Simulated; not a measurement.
# ScCuO2: a single point and what it writes

The system is ScCuO2, a crystal from a database, its volume scaled a little. Wanted, at the geometry given: gap or metal, charges, bonding, and the stress on the cell.

The COD cell was measured well above room temperature, so it is larger than a cold one.

Computed, not measured: unnamed code, DFT, PBE, with U_eff = 5.01 eV on Cu d, collinear spin, plane waves, PAW.

## Step 1: The cell

Symmetry: P6_3/mmc, No. 194, hexagonal system. Conventional cell: a = 3.266 Å, b = 3.266 Å, c = 11.516 Å, α = 90.00°, β = 90.00°, γ = 120.00°. Around Cu (site symmetry -6m2) lie 2 O at 1.84 Å. Around Sc (site symmetry -3m) lie 6 O at 2.15 Å. O (site symmetry 3m) has 1 Cu at 1.84 Å and 3 Sc at 2.15 Å as nearest neighbours.

Its coordinates follow in the input file.

Its first density is an earlier solution for the same cell, read from a checkpoint. That solution has no atom with a moment over 0.3 μB. It was the lowest of 2 states met in 10 starts.

## Step 2: The calculation

Contents of input.yaml:

```yaml
crystal:
  lattice:
    - [6.5326551, 0.0, 0.0]
    - [-1.63316378, 2.82872509, 0.0]
    - [0.0, 0.0, 11.51606632]
  atoms:
    - { symbol: Cu, position: [0.16665, 0.6667, 0.25] }
    - { symbol: Cu, position: [0.66665, 0.6667, 0.25] }
    - { symbol: Cu, position: [0.3333, 0.3333, 0.75] }
    - { symbol: Cu, position: [0.8333, 0.3333, 0.75] }
    - { symbol: Sc, position: [0.0, 0.0, 0.0] }
    - { symbol: Sc, position: [0.5, 0.0, 0.0] }
    - { symbol: Sc, position: [0.0, 0.0, 0.5] }
    - { symbol: Sc, position: [0.5, 0.0, 0.5] }
    - { symbol: O, position: [0.16665, 0.6667, 0.08994] }
    - { symbol: O, position: [0.66665, 0.6667, 0.08994] }
    - { symbol: O, position: [0.3333, 0.3333, 0.58994] }
    - { symbol: O, position: [0.8333, 0.3333, 0.58994] }
    - { symbol: O, position: [0.16665, 0.6667, 0.41006] }
    - { symbol: O, position: [0.66665, 0.6667, 0.41006] }
    - { symbol: O, position: [0.33335, 0.3334, 0.91006] }
    - { symbol: O, position: [0.83335, 0.3334, 0.91006] }
kpoints:
  mp_grid: { grid: [3, 6, 2], shift: [0, 0, 0] }
magnetization:
  spin_polarized: true
scf:
  occupations: { method: fermi_dirac, width: 0.0114 }
  lower_state_search: "off"
  max_iter: 200
hamiltonian:
  pseudopotentials: { kind: paw }
  xc: pbe
  hubbard: { projectors: atomic, sites: [{ species: Cu, l: d, u_eff: 5.01 }] }
basis:
  ecutwfc: 420
  fft_grid_basis: typed
output:
  forces: true
  stress: true
  eigenvalues: true
  bader: true
  populations: true
  elf: true
  write_potential: true
  volumetric_format: npy
  dos:
    e_range: [-12, 8]
    de: 0.05
    projected: { site_lists: { Cu: [Cu], O: [O], Sc: [Sc] } }
checkpoint:
  read: saved_state
```

Standard output:

```text
Warning: checkpoint.read: basis.xc_grid differs: saved 1, current 2 (points along each axis for each point of the dense box; where the key is left out runs that use forces, runs that use the stress, dielectric runs by a finite field, finite-displacement phonons, runs of phonons.displacement_patterns under a GGA or a meta-GGA, phonons by method: dfpt, dielectric runs by the response, runs on support functions, runs on PAW files under a meta-GGA or a hybrid on one, runs at kind: all_electron or under a hybrid on a GGA, runs under a text's formulas of a gradient, and runs on PAW files that evaluate rPW86 or Becke's exchange or LYP's correlation can take a finer level, which can go by the root key accuracy; a number is taken as typed: the saved number, typed, holds this deck to the state's level, where the deck is accepted there); the SCF iterates at this deck's level from the saved density; a trajectory continued from that state goes on on another energy surface; basis.xc_grid: 1, typed and accepted, keeps it on the saved one
Warning: RAYON_NUM_THREADS=2 ignored (pool sized by the plan → 2); use --threads N
band count auto-derived: 104 (N_el = 168.0; filled up to band 84; 101 by the electrons, moments and atoms)
Engine: dft, x86_64-unknown-linux-gnu
Pseudopotentials: kind: paw
Pseudopotential: Cu, paw, valence charge 19, recommended cutoff 420 eV (normal), Cu.paw
Pseudopotential: Sc, paw, valence charge 11, recommended cutoff 420 eV (normal), Sc.paw
Pseudopotential: O, paw, valence charge 6, recommended cutoff 420 eV (normal), O.paw
Functional definition: PBE
  parameter kappa = 0.804
  parameter beta = 0.06672455060314922
  exchange = pbe_x(kappa = kappa, mu = beta*pi^2/3)
  correlation = pbe_c(beta = beta)
Crystal: 16 atoms, lattice volume = 212.806 Å³
Basis set: ecut = 420 eV, 4143 PW (Γ), exchange–correlation on 90×48×160 points (8 copies of the dense FFT grid, shifted against one another)
Bands: 104, of which v1, the nominal top of the filled ones, is band 84 counted from 1 (83 counted from 0)
Symmetry: 2 space group operations
Space group: P1 (ITA 1), of the structure as read, at distance tolerance 6.0e-5 Å
k-points: 20 of 36 (time reversal used)
Non-local potential: Cu, projectors of the file, l = 0: 3, l = 1: 2, l = 2: 3, l = 3: 1
Non-local potential: Sc, projectors of the file, l = 0: 3, l = 1: 2, l = 2: 3, l = 3: 1
Non-local potential: O, projectors of the file, l = 0: 2, l = 1: 2, l = 2: 1
PAW form: soft (Blöchl's): semilocal exchange-correlation on the pseudo side does not see the compensation charge
PAW one-centre angular grid: Cu, 590 points (default); XC on 64 Gauss nodes
PAW one-centre angular grid: Sc, 590 points (default); XC on 64 Gauss nodes
PAW one-centre angular grid: O, 110 points (default); XC on 64 Gauss nodes
Initial density: read from a saved state, or passed on in memory by an earlier SCF of this step, an earlier step, the calling program or the single point that the run made first
Initial wavefunctions: pseudopotential atomic-orbital guess
Functional: x = pbe(κ = 0.804, μ = 0.2195149727645171), c = pbe(β = 0.06672455060314922)
iter 1 solved again at ethr=5.38e-6 eV; its pass at ethr=3.10e-3 eV (dr2=9.03e-3 eV) is discarded
SCF iter   1: F=—  HF=-39599.331327 eV  |F-HF|=—  |Δ(HF+E_count)|=         —  Δρ=3.98e-3 (↑3.98e-3 ↓3.98e-3)  dr2=9.09e-3  dr2_m=0.00e0  M=0.000 μB ∫|m|=0.000 μB  β_m=0.30  ethr=5.38e-6  ⟨swp⟩=3.1  Hψ=10592  notcnv=0
preconditioner: auto → Resta (q_TF=auto, 2.623 Å⁻¹)  ε∞=5.4  [insulator: Δε(μ)=3.098 eV  Ē_g=13.748 eV  σ=0.011 eV  W_gap=1.00  n_scr=70 (ndim 8)  ℏωp=28.8 eV  f_vac=0.030  D(μ)=0.00/eV (n_scr^D=0)  ε∞_Penn≈5.4]
spin=Collinear: Resta preconditioning applied to the charge; magnetization (m = ρ↑ − ρ↓) channel mixes plain (no charge-response kernel on spin).
SCF iter   2: F=—  HF=-39599.441552 eV  |F-HF|=—  |Δ(HF+E_count)|=   1.10e-1  Δρ=2.85e-3 (↑2.85e-3 ↓2.85e-3)  dr2=4.44e-3  dr2_m=0.00e0  M=0.000 μB ∫|m|=0.000 μB  β_m=0.58  ethr=5.38e-6  ⟨swp⟩=2.0  Hψ=3300  notcnv=0
SCF iter   3: F=—  HF=-39599.549112 eV  |F-HF|=—  |Δ(HF+E_count)|=   1.08e-1  Δρ=9.13e-4 (↑9.13e-4 ↓9.13e-4)  dr2=2.69e-3  dr2_m=0.00e0  M=0.000 μB ∫|m|=0.000 μB  β_m=0.46  ethr=2.64e-6  ⟨swp⟩=2.8  Hψ=4183  notcnv=0
SCF iter   4: F=—  HF=-39599.553731 eV  |F-HF|=—  |Δ(HF+E_count)|=   4.62e-3  Δρ=1.06e-4 (↑1.06e-4 ↓1.06e-4)  dr2=5.15e-5  dr2_m=0.00e0  M=0.000 μB ∫|m|=0.000 μB  β_m=0.56  ethr=1.60e-6  ⟨swp⟩=2.1  Hψ=3353  notcnv=0
SCF iter   5: F=—  HF=-39599.553803 eV  |F-HF|=—  |Δ(HF+E_count)|=   7.25e-5  Δρ=4.16e-5 (↑4.16e-5 ↓4.16e-5)  dr2=1.46e-5  dr2_m=0.00e0  M=0.000 μB ∫|m|=0.000 μB  β_m=0.56  ethr=3.06e-8  ⟨swp⟩=2.1  Hψ=3085  notcnv=0
SCF iter   6: F=—  HF=-39599.553811 eV  |F-HF|=—  |Δ(HF+E_count)|=   7.74e-6  Δρ=1.83e-5 (↑1.83e-5 ↓1.83e-5)  dr2=3.26e-6  dr2_m=0.00e0  M=0.000 μB ∫|m|=0.000 μB  β_m=0.76  ethr=8.70e-9  ⟨swp⟩=2.0  Hψ=2955  notcnv=0
SCF iter   7: F=—  HF=-39599.553814 eV  |F-HF|=—  |Δ(HF+E_count)|=   2.88e-6  Δρ=4.82e-6 (↑4.82e-6 ↓4.82e-6)  dr2=1.56e-7  dr2_m=0.00e0  M=0.000 μB ∫|m|=0.000 μB  β_m=0.88  ethr=1.94e-9  ⟨swp⟩=2.0  Hψ=2952  notcnv=0
SCF iter   8: F=-39599.553814 eV  HF=-39599.553814 eV  |F-HF|=3.25e-8  |Δ(HF+E_count)|=   1.49e-7  Δρ=2.67e-6 (↑2.67e-6 ↓2.67e-6)  dr2=4.95e-8  dr2_m=0.00e0  M=0.000 μB ∫|m|=0.000 μB  ethr=5.95e-11  ⟨swp⟩=6.0  Hψ=10233  notcnv=0
the search or the solves at the SCF's close seem to have found levels that the self-consistency loop had missed (the run counts 2). By its estimate they hold under 1e-12 electrons; where the run keeps them, the occupations were computed again with them
SCF 1 converged in 8 iterations: F = -39599.553814 eV  dr2 = 4.95e-8
SCF converged after 8 iterations
Magnetization: 0.0000 μB (84.0000 up, 84.0000 down)
Absolute magnetization: 0.0000 μB (∫|ρ↑−ρ↓|)
Spin contamination: 0.0000 ħ² per cell (⟨S²⟩ above its minimum at these occupations)
Per-site moments (μB) at R_I (Å): [(0.0, 0.7603453997614198), (0.0, 0.7603453997614198), (0.0, 0.7603453997614198), (0.0, 0.7603453997614198), (0.0, 0.8874386324804758), (0.0, 0.8874386324804756), (0.0, 0.8874386314368828), (0.0, 0.8874386314368831), (0.0, 0.76034539976142), (0.0, 0.76034539976142), (0.0, 0.7603453997614198), (0.0, 0.7603453997614198), (0.0, 0.7603453997614198), (0.0, 0.7603453997614198), (0.0, 0.7603454116992949), (0.0, 0.7603454116992949)]
Free energy (F): -39599.553814 eV
Harris-Foulkes:  -39599.553814 eV  (|F-HF|=3.25e-8)
Internal energy: -39599.553814 eV  (E = F + TS)
E sigma→0 (E₀):  -39599.553814 eV
Fermi energy:    9.643038 eV
--- Per-component energies (eV) ---
  E_band       = -2662.811601
  E_kinetic    = 3649.527601
  E_local      = -26867.909993  (includes V_loc(G=0)·N_el)
  E_nonlocal   = 2296.587207
  E_hartree    = 11345.191419
  E_xc         = -1364.629073
  E_vxc        = -1730.136698  (∫ρ·V_xc dr)
  E_hubbard    = 1.631678  (on-site DFT+U / exact-exchange correction)
  E_vhub       = -95.187379  (the Hubbard potential's part of the band-sum identity)
  E_paw        = -11764.176639  (= ΣΔE_a)
  E_vpaw       = -2606.136196  (= ΣTr[D̂ρ^β])
  E_aug_tail   = 0.021033  (compensation charges beyond the density's cutoff)
  E_ewald      = -16895.797046
  E_smearing   = -0.000000  (= −TS)
  E_closure    = -0.000000  (closes the sum)
  Σ components = -39599.553814   (vs F -39599.553814, Δ=0.00e0)
--- Forces (eV/Å), atoms counted from 1 ---
  atom   1  Cu     0.00002524    -0.00002116    -0.00000131
  atom   2  Cu     0.00002524    -0.00002116    -0.00000131
  atom   3  Cu     0.00015911     0.00034392     0.00000139
  atom   4  Cu     0.00015911     0.00034392     0.00000139
  atom   5  Sc    -0.00040251     0.00069137     0.00000367
  atom   6  Sc    -0.00040251     0.00069137     0.00000367
  atom   7  Sc    -0.00079953     0.00000371    -0.00000339
  atom   8  Sc    -0.00079953     0.00000371    -0.00000339
  atom   9  O      0.00075001    -0.00004932    -0.53738459
  atom  10  O      0.00075001    -0.00004932    -0.53738459
  atom  11  O      0.00033376     0.00053545    -0.53738750
  atom  12  O      0.00033376     0.00053545    -0.53738750
  atom  13  O      0.00039166    -0.00066931     0.53738140
  atom  14  O      0.00039166    -0.00066931     0.53738140
  atom  15  O     -0.00045771    -0.00083470     0.53739051
  atom  16  O     -0.00045771    -0.00083470     0.53739051
  max |Σ_I F_I| component: 3.85e-7 eV/Å
--- Stress (GPa, compression-positive) ---
       -3.139251      -0.000358       0.001778
       -0.000358      -3.139675       0.003081
        0.001778       0.003080      -0.243125
  P = ⅓ Tr σ = -2.1740 GPa (-21.740 kbar)
--- Band table (eV; the first three rows and the last of 40) ---
  k-point 0 ↑: bands = ["-101.6151", "-101.6150", "-101.6150", "-101.6149", "-59.1056", "-59.1055", "-59.1053", "-59.1052", "-58.9864", "-58.9864", "-58.9840", "-58.9840", "-58.9832", "-58.9832", "-58.9832", "-58.9831", "-40.1124", "-40.1086", "-40.0626", "-40.0597", "-19.0573", "-19.0504", "-18.8600", "-18.8549", "-18.7200", "-18.7161", "-18.6282", "-18.6275", "-18.5392", "-18.5392", "-18.5391", "-18.5391", "-9.7018", "-9.4175", "-9.2324", "-8.9175", "-8.7539", "-8.7405", "-8.4243", "-8.4190", "2.4018", "2.9223", "2.9791", "3.3686", "3.7075", "3.7848", "3.9431", "4.1823", "4.1823", "4.2763", "4.3402", "4.6591", "4.8596", "4.8597", "4.9609", "5.0051", "5.0051", "5.0689", "5.0914", "5.1222", "5.1979", "5.2474", "5.3635", "5.3838", "5.6398", "5.6398", "5.6428", "5.6428", "5.8790", "6.0921", "6.1884", "6.1887", "6.6373", "6.6373", "6.8160", "6.8160", "6.8910", "6.9898", "7.4493", "7.4701", "7.8646", "7.9008", "7.9008", "8.0766", "11.1866", "11.2093", "11.7120", "12.0837", "12.0838", "12.0949", "12.0950", "12.4535", "12.4816", "12.5403", "12.7651", "12.7790", "12.8771", "13.1304", "13.1366", "13.5766", "13.9785", "14.5415", "14.5913", "14.8201"]
  k-point 1 ↑: bands = ["-101.6151", "-101.6150", "-101.6150", "-101.6149", "-59.1056", "-59.1055", "-59.1053", "-59.1052", "-58.9864", "-58.9864", "-58.9841", "-58.9840", "-58.9832", "-58.9832", "-58.9832", "-58.9831", "-40.1105", "-40.1105", "-40.0612", "-40.0612", "-19.0538", "-19.0538", "-18.8575", "-18.8575", "-18.7181", "-18.7181", "-18.6278", "-18.6278", "-18.5391", "-18.5391", "-18.5391", "-18.5391", "-9.5815", "-9.5815", "-9.1239", "-9.1238", "-8.5608", "-8.5608", "-8.5376", "-8.5376", "2.8055", "2.8055", "2.9003", "2.9005", "3.6801", "3.6802", "4.3254", "4.3256", "4.3746", "4.3747", "4.3747", "4.3748", "4.4655", "4.4657", "5.0322", "5.0322", "5.0779", "5.0779", "5.3016", "5.3016", "5.5830", "5.5833", "5.6405", "5.6406", "5.6406", "5.6406", "5.7204", "5.7206", "5.7672", "5.7673", "5.7673", "5.7674", "6.1886", "6.1886", "7.0350", "7.0352", "7.2603", "7.2604", "7.5581", "7.5581", "7.5581", "7.5582", "8.0471", "8.0472", "11.4103", "11.4106", "11.8971", "11.8971", "12.0898", "12.0898", "12.0900", "12.0900", "12.4534", "12.4535", "12.7018", "12.7018", "13.1336", "13.1336", "13.2362", "13.2362", "14.1339", "14.1340", "14.9173", "14.9179"]
  k-point 2 ↑: bands = ["-101.6148", "-101.6148", "-101.6148", "-101.6148", "-59.1056", "-59.1056", "-59.1053", "-59.1053", "-58.9863", "-58.9863", "-58.9849", "-58.9849", "-58.9842", "-58.9841", "-58.9835", "-58.9834", "-40.0992", "-40.0978", "-40.0623", "-40.0599", "-18.9856", "-18.9806", "-18.8268", "-18.8242", "-18.7284", "-18.7271", "-18.6959", "-18.6944", "-18.6735", "-18.6717", "-18.5616", "-18.5613", "-9.4928", "-9.2044", "-9.1130", "-8.8642", "-8.8316", "-8.7975", "-8.5386", "-8.5182", "2.5987", "3.0865", "3.2876", "3.3053", "3.5284", "3.6755", "3.8576", "4.0314", "4.2456", "4.2568", "4.4212", "4.4241", "4.5528", "4.8373", "4.9055", "4.9079", "5.0023", "5.0203", "5.0630", "5.2426", "5.2647", "5.3623", "5.5042", "5.5521", "5.7208", "5.7584", "5.7793", "5.8594", "5.8795", "6.0173", "6.1626", "6.1896", "6.3757", "6.5918", "6.7201", "6.9091", "6.9681", "6.9916", "7.2450", "7.5345", "7.5827", "7.7346", "7.7439", "8.0093", "11.5707", "11.5846", "11.7739", "12.0113", "12.0160", "12.1772", "12.4011", "12.4252", "12.5365", "12.6296", "12.6622", "12.7179", "12.8667", "12.8709", "13.0128", "13.4386", "14.3635", "14.5434", "14.5448", "14.7396"]
  k-point 19 ↓: bands = ["-101.6148", "-101.6148", "-101.6148", "-101.6148", "-59.1056", "-59.1056", "-59.1053", "-59.1053", "-58.9863", "-58.9863", "-58.9849", "-58.9849", "-58.9842", "-58.9842", "-58.9835", "-58.9834", "-40.0986", "-40.0985", "-40.0611", "-40.0611", "-18.9831", "-18.9831", "-18.8256", "-18.8255", "-18.7277", "-18.7277", "-18.6952", "-18.6952", "-18.6726", "-18.6726", "-18.5615", "-18.5615", "-9.3802", "-9.3802", "-9.0328", "-9.0327", "-8.6434", "-8.6434", "-8.6239", "-8.6239", "2.9191", "2.9191", "3.0670", "3.0672", "3.7516", "3.7517", "4.0345", "4.0345", "4.2204", "4.2206", "4.4098", "4.4099", "4.4290", "4.4291", "4.9623", "4.9623", "5.1107", "5.1108", "5.2573", "5.2573", "5.4979", "5.4981", "5.5527", "5.5527", "5.6855", "5.6856", "5.7836", "5.7837", "5.8330", "5.8331", "6.0779", "6.0780", "6.3923", "6.3924", "6.9480", "6.9481", "7.2256", "7.2256", "7.2893", "7.2895", "7.4214", "7.4215", "7.9630", "7.9631", "11.7211", "11.7213", "11.7456", "11.7458", "12.2240", "12.2241", "12.4134", "12.4134", "12.4518", "12.4519", "12.7737", "12.7737", "12.8146", "12.8148", "13.2309", "13.2311", "14.4858", "14.4859", "14.5526", "14.5529"]
Occupation matrices written to <dir>
--- Löwdin populations: 16 sites ---
  site symbol       q [e]    m [muB]
     0     Cu     18.4346     0.0000
     1     Cu     18.4346     0.0000
     2     Cu     18.4346     0.0000
     3     Cu     18.4346     0.0000
     4     Sc      9.8195     0.0000
     5     Sc      9.8195     0.0000
     6     Sc      9.8194     0.0000
     7     Sc      9.8194     0.0000
     8      O      6.8069     0.0000
     9      O      6.8069     0.0000
    10      O      6.8069     0.0000
    11      O      6.8069     0.0000
    12      O      6.8069     0.0000
    13      O      6.8069     0.0000
    14      O      6.8069     0.0000
    15      O      6.8069     0.0000
  spilling = 0.003147 (of n_electrons = 168.000000)
--- Bader charges: 16 sites ---
  site symbol  charge [e]  shift [e]    m [muB]
     0     Cu      0.5292     0.0052     0.0000
     1     Cu      0.5292     0.0052     0.0000
     2     Cu      0.5292     0.0052     0.0000
     3     Cu      0.5292     0.0052     0.0000
     4     Sc      2.0408     0.0004     0.0000
     5     Sc      2.0407     0.0004     0.0000
     6     Sc      2.0408     0.0004     0.0000
     7     Sc      2.0407     0.0004     0.0000
     8      O     -1.2850     0.0028     0.0000
     9      O     -1.2850     0.0028     0.0000
    10      O     -1.2850     0.0028     0.0000
    11      O     -1.2850     0.0028     0.0000
    12      O     -1.2850     0.0028     0.0000
    13      O     -1.2850     0.0028     0.0000
    14      O     -1.2850     0.0028     0.0000
    15      O     -1.2850     0.0028     0.0000
  estimated error of the sums over rays = 4.9e-4 e
```

It took 83 s on 2 threads of an x86-64 CPU, shared host; peak memory 1.1 GiB.

## Step 3: Forces and stress

The largest forces, with each atom's nearest neighbour:

```tsv
atom	force (eV/Å)	nearest	distance (Å)	direction
O15	0.537	Cu3	1.84	away from it
O16	0.537	Cu4	1.84	away from it
O11	0.537	Cu3	1.84	away from it
O12	0.537	Cu4	1.84	away from it
O9	0.537	Cu1	1.84	away from it
O10	0.537	Cu2	1.84	away from it
O13	0.537	Cu1	1.84	away from it
O14	0.537	Cu2	1.84	away from it
```

Diagonalising the stress gives -3.14, -3.14, -0.24 GPa, so P = -2.17 GPa (positive in compression).

## Step 4: Total and projected density of states

Counts of states in windows (eV from the Fermi level; tetrahedra), total and projected:

```tsv
from	to	total	Cu d	O p	Sc d
-6.0	-5.5	6.89	2.44	3.71	0.51
-5.5	-5.0	11.82	3.58	6.77	1.02
-5.0	-4.5	7.85	3.31	3.65	0.51
-4.5	-4.0	12.38	6.05	5.11	0.57
-4.0	-3.5	13.35	8.07	4.60	0.47
-3.5	-3.0	3.82	1.88	1.58	0.12
-3.0	-2.5	7.47	4.03	2.55	0.56
-2.5	-2.0	10.38	4.42	5.05	0.38
-2.0	-1.5	4.75	2.47	1.51	0.13
-1.5	-1.0	0.00	0.00	0.00	0.00
-1.0	-0.5	0.00	0.00	0.00	0.00
-0.5	0.0	0.00	0.00	0.00	0.00
0.0	0.5	0.00	0.00	0.00	0.00
0.5	1.0	0.00	0.00	0.00	0.00
1.0	1.5	0.00	0.00	0.00	0.00
1.5	2.0	2.90	0.14	0.23	1.51
2.0	2.5	5.60	0.24	0.50	3.50
```

On the mesh the valence top lies at -1.55 eV and the conduction bottom at 1.54 eV on this scale.

## Step 5: Charges

Gathered by element (positive charge: electrons given up): Löwdin charges also hold the electrons that the projection spills.

```tsv
element	atoms	Bader charge (e)	Bader volume (Å³)	Löwdin charge (e)
Cu	4	+0.53	17.1	+0.57
Sc	4	+2.04	8.8	+1.18
O	8	-1.28	13.6	-0.81
```

The Löwdin projection spills 0.3 % of the electrons and depends on the orbitals chosen; where it disagrees with Bader's partition, neither is an observable.

Occupation eigenvalues of the Hubbard shells:

```tsv
atom	shell	spin	eigenvalues
Cu1	d	up	0.92 1.00 1.00 1.00 1.00
Cu1	d	down	0.92 1.00 1.00 1.00 1.00
Cu2	d	up	0.92 1.00 1.00 1.00 1.00
Cu2	d	down	0.92 1.00 1.00 1.00 1.00
Cu3	d	up	0.92 1.00 1.00 1.00 1.00
Cu3	d	down	0.92 1.00 1.00 1.00 1.00
Cu4	d	up	0.92 1.00 1.00 1.00 1.00
Cu4	d	down	0.92 1.00 1.00 1.00 1.00
```

## Step 6: Fields in real space

Maps in the plane spanned by a and b at height 0.250 along c (axes of the input's cell), one cell: a runs left to right (20 points from zero), b bottom to top (10 points), 120° apart. These are the smooth PAW fields, not the true ones near the nuclei.

Valence density. Ten steps from '0' (0.05 e/Å³) to '9' (49.80 e/Å³), finer at the low end (step k begins (100^(k/10) - 1)/99 of the way up):
```
00023320000002332000
00267620000026762000
02699620000269962000
03797300000379730000
13663100001366310000
02220000000222000000
00000000000000000000
00000000000000000000
00000000000000000000
00000100000000010000
```

ELF. Ten even steps from '0' (0.07) to '9' (0.86):
```
01112211100111221110
01136311000113631100
11399311001139931100
12696210001269621000
12332110011233211001
11111100011111110001
11110000001111000000
01000000000100000000
00000110000000011000
00011111000001111100
```

Atoms within 0.2 Å of the plane, in fractions of a and b: Cu at (0.17, 0.67), Cu at (0.67, 0.67).

Along short contacts, where the density is least:

```tsv
contact	length (Å)	minimum at (fraction)	density (e/Å³)	ELF
Cu1–O9	1.843	deep in a PAW sphere	–	–
Sc5–O9	2.151	0.50	0.451	0.15
```

```
fraction  Cu1–O9  Sc5–O9
     0.2    19.7    5.52
     0.3    5.36    2.64
     0.4    1.51   0.848
     0.5   0.821   0.451
     0.6    1.19   0.699
     0.7    2.45    1.65
     0.8    4.73    4.11
```

(Smooth valence density in e/Å³ at fractions of each contact.)

## Step 7: What came out

```
        quantity                          value
   largest force                0.537 eV/Å on O
        pressure                       -2.2 GPa
      gap (mesh)              3.09 eV, indirect
least direct gap                        3.11 eV
   Bader charges  Cu +0.53, Sc +2.04, O -1.28 e
         moments                           none
```

**Reading.** The levels show a gap of 3.09 eV, with the least direct gap at 3.11 eV; within 0.7 eV of the edges the states project mainly on Cu d (46 %) and O p (41 %) below and Sc d (56 %) and Cu s (14 %) above. By Bader's partition Sc gives up most (+2.04 e) and O takes most (-1.28 e). The state carries no moments. O feels the largest force, 0.54 eV/Å, so the positions are not relaxed.

Caveats: an input typed no starting moments.
